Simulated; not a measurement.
## ZrRu: one input, then a changed one

The cell is COD entry 1539013, as deposited and not checked against the literature; nothing was relaxed. The listed cell was then made from it by scaling, straining or moving an atom.

First run: DFT, PBE, all-electron LAPW, scalar-relativistic.

Command: `dft run input.yaml --threads 1 --pin off --max-ram 2048MiB --backend cpu --events-out ev --progress --plain --runs-dir out` The run took 100 s on 1 thread of Arm Neoverse V1 (shared host), peak memory 0.83 GiB.

```yaml
crystal:
  lattice:
    - [3.2998750366, 0.0, 0.0]
    - [0.0, 3.2998750366, 0.0]
    - [0.0, 0.0, 3.1525]
  atoms:
    - { symbol: Zr, position: [0.5, 0.5, 0.5] }
    - { symbol: Ru, position: [0.0, 0.0, 0.0] }
kpoints:
  mp_grid: { grid: [13, 13, 13] }
scf:
  occupations: { method: fermi_dirac, width: 0.08 }
hamiltonian:
  xc: pbe
  pseudopotentials: { kind: all_electron, lapw: { basis_error: 0.00025 } }
output:
  forces: true
  stress: true
  eigenvalues: true
```

Result: converged; pressure 3.66 GPa; no gap on the k mesh; 12 SCF iterations.

A second run of a changed input logged this at its end:

```
   |
13 |   max_iter: 75
14 | hamiltonian:
15 |   xc: scan0x
   |       ^ hamiltonian.xc: unknown variant `scan0x`, expected one of `lda`, `lda-pw`, `pw92`, `pbe`, `pbesol`, `rpbe`, `revpbe`, `blyp`, `pbe0`, `revpbe0`, `b3lyp`, `b3lyp5`, `hse06`, `wpbeh`, `hiss`, `lc_wpbe`, `cam_b3lyp`, `hf`, `r2scan`, `r2scanh`, `r2scan0`, `r2scan50`
16 |   pseudopotentials: { kind: all_electron, lapw: { basis_error: 0.00025 …
17 | output:
   |
```

Task: What was wrong with the input?

Result: An unknown functional, by this change (others could give a like log):
```diff
@@ -11,6 +11,7 @@
 scf:
   occupations: { method: fermi_dirac, width: 0.08 }
+  max_iter: 75
 hamiltonian:
-  xc: pbe
+  xc: scan0x
   pseudopotentials: { kind: all_electron, lapw: { basis_error: 0.00025 } }
 output:
```
